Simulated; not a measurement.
# One structure, 3 elements: Cu3Ni, Cu3Pd, Cu3Pt

Plane-wave DFT with scalar-relativistic PAW potentials, cutoff 500 eV, Γ-centred meshes chosen by cell and gap, Gaussian smearing with energies taken to zero width. Every cell was relaxed (cell and atoms) in a run of its own, within the symmetry of its start. Functional: r2SCAN.

All members share space group Pm-3m and the same sites; only the element on one set of sites changes (Ni, Pd, Pt). Members needn't be the stable form of their composition. Energies over the elements, where given, are against the elements' standard states in the same functional (H₂, N₂, O₂ and halogens uncorrected, Hg as a solid). The first member:

Space group Pm-3m (No. 221). a = 3.544 Å, b = 3.544 Å, c = 3.544 Å, α = 90.00°, β = 90.00°, γ = 90.00°
| atom | site | symmetry | x | y | z |
| --- | --- | --- | --- | --- | --- |
| Cu | 3c | 4/mm.m | 0.0000 | 0.5000 | 0.5000 |
| Ni | 1a | m-3m | 0.0000 | 0.0000 | 0.0000 |

```tsv
compound	V (Å³/atom)	a (Å)	energy over elements (eV/atom)
Cu3Ni	11.13	3.544	0.030
Cu3Pt	12.49	3.683	-0.159
```

Task: Predict the member with Pd.

Result: V (Å³/atom) 12.38, a (Å) 3.672, energy over elements (eV/atom) -0.101. Interpolating linearly in period between Ni and Pt would give 11.81 Å³/atom (4.6 % too small), with -0.065 eV/atom over the elements. Over the whole series the volume grows at each step down the group; all are metallic on the mesh; binding against the elements strengthens. Pt is hardly larger than Pd here (12.49 against 12.38 Å³/atom), as one expects from the lanthanide contraction and relativistic shrinking of 6s.

Spin-orbit coupling is left out, which matters for the bands of heavy elements. Spin polarisation was left out, and a magnetic state may lie lower.

Time and hardware: 7 timed runs behind this needed 7.5 to 83 s of wall time each (median 34 s), on 1 to 2 threads of Arm Neoverse V2 or virtual AMD Turin (Zen 5), where recorded. Launch command of the longest: `dft run input.yaml --threads 1 --pin off --max-ram 2560MiB --backend cpu --events-out ev --progress --plain --runs-dir out`. Some hosts were shared, and the program was a development build.
